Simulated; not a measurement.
# Sensitivity of the gradients in H8PdN2Cl6 to the input

This input was run with an electronic-structure code:

```yaml
crystal:
  lattice:
    - [0.0, 4.88207981, 4.88207981]
    - [4.88207981, 0.0, 4.88207981]
    - [4.88207981, 4.88207981, 0.0]
  atoms:
    - { symbol: H, position: [0.6894376967, 0.6894376967, 0.93168691] }
    - { symbol: H, position: [0.6894376967, 0.93168691, 0.6894376967] }
    - { symbol: H, position: [0.93168691, 0.6894376967, 0.6894376967] }
    - { symbol: H, position: [0.6894376967, 0.6894376967, 0.6894376967] }
    - { symbol: H, position: [0.3105623033, 0.3105623033, 0.06831309] }
    - { symbol: H, position: [0.3105623033, 0.06831309, 0.3105623033] }
    - { symbol: H, position: [0.06831309, 0.3105623033, 0.3105623033] }
    - { symbol: H, position: [0.3105623033, 0.3105623033, 0.3105623033] }
    - { symbol: Pd, position: [0.0, 0.0, 0.0] }
    - { symbol: "N", position: [0.75, 0.75, 0.75] }
    - { symbol: "N", position: [0.25, 0.25, 0.25] }
    - { symbol: Cl, position: [0.76173998, 0.76173998, 0.23826002] }
    - { symbol: Cl, position: [0.23826002, 0.76173998, 0.23826002] }
    - { symbol: Cl, position: [0.76173998, 0.23826002, 0.23826002] }
    - { symbol: Cl, position: [0.23826002, 0.23826002, 0.76173998] }
    - { symbol: Cl, position: [0.76173998, 0.23826002, 0.76173998] }
    - { symbol: Cl, position: [0.23826002, 0.76173998, 0.76173998] }
kpoints:
  mp_grid: { grid: [5, 5, 5] }
scf:
  occupations: { method: fermi_dirac, width: 0.02 }
hamiltonian:
  xc: revpbe
  pseudopotentials: { kind: paw }
output:
  forces: true
  stress: true
  populations: true
  efg:
    quadrupole_moments_barn: { H: 0.00285783, Pd: 0.66, "N": 0.02044, Cl: -0.08112 }
    contact_densities: true
```

```sh
dft run input.yaml --threads 1 --pin off --max-ram 2560MiB --backend cpu --events-out ev --progress --plain --runs-dir out
```

It converged. Of its output the block on the nuclei alone is shown, without the SCF iterations, energies, forces and stress (one atom of each set):

```
--- PAW observables at the nuclei: V_zz in 10²¹ V/m², potentials from the cell's mean, atoms counted from 1 ---
  atom   1  H  V_zz =    +3.197968   η = 0.0000   by run symmetry: allowed   C_q = +0.2210 MHz
            electrostatic potential = -35.596957 V   contact ρ = 3.075165 e/Å³
  atom   9  Pd V_zz =    -0.000000   η = 0.0000   by run symmetry: forbidden   C_q = -0.0000 MHz
            electrostatic potential = -7235.910799 V   contact ρ = 866041.481718 e/Å³
  atom  10  N  V_zz =    -0.000000   η = 0.0000   by run symmetry: forbidden   C_q = -0.0000 MHz
            electrostatic potential = -507.237601 V   contact ρ = 1413.298274 e/Å³
  atom  12  Cl V_zz =   +27.672288   η = 0.0000   by run symmetry: allowed   C_q = -54.2784 MHz
            electrostatic potential = -1772.782622 V   contact ρ = 24111.655296 e/Å³
```

Problem. Can these gradients be trusted, and how do they compare with a run on standard settings?

Solution. They agree with the standard run. Against the standard input the change is `hamiltonian.xc`: pbe → revpbe. A site carries the number of its first atom; V_zz in 10²¹ V/m².

```json
{"site": "H", "V_zz standard": "3.20", "η standard": "0.00", "V_zz here": "3.20", "η here": "0.00"}
{"site": "Cl", "V_zz standard": "27.5", "η standard": "0.00", "V_zz here": "27.7", "η here": "0.00"}
```

The largest change of V_zz is on Cl, from 27.5 to 27.7. In per cent, |V_zz| changes by 0 on H, +1 on Cl (all sites that start above 0.5). Sites without a gradient aren't listed. SCF iterations: 8 and 7.

On the reference run: The largest force is 0.3 eV/Å, so the atoms aren't at the calculated equilibrium and relaxing them would move these values. Without spin–orbit coupling (the program notes it for Pd) the gradients can shift by some per cent, and by up to a factor of two, as the program warns. The lattice is static: at room temperature ammonium may turn and average the couplings of its hydrogen.

Cost: two timed runs behind this (inputs of 17 atoms) took 13 s of wall time each, on one thread of Arm Neoverse V1. The hosts were shared with other jobs. The program was a development build.
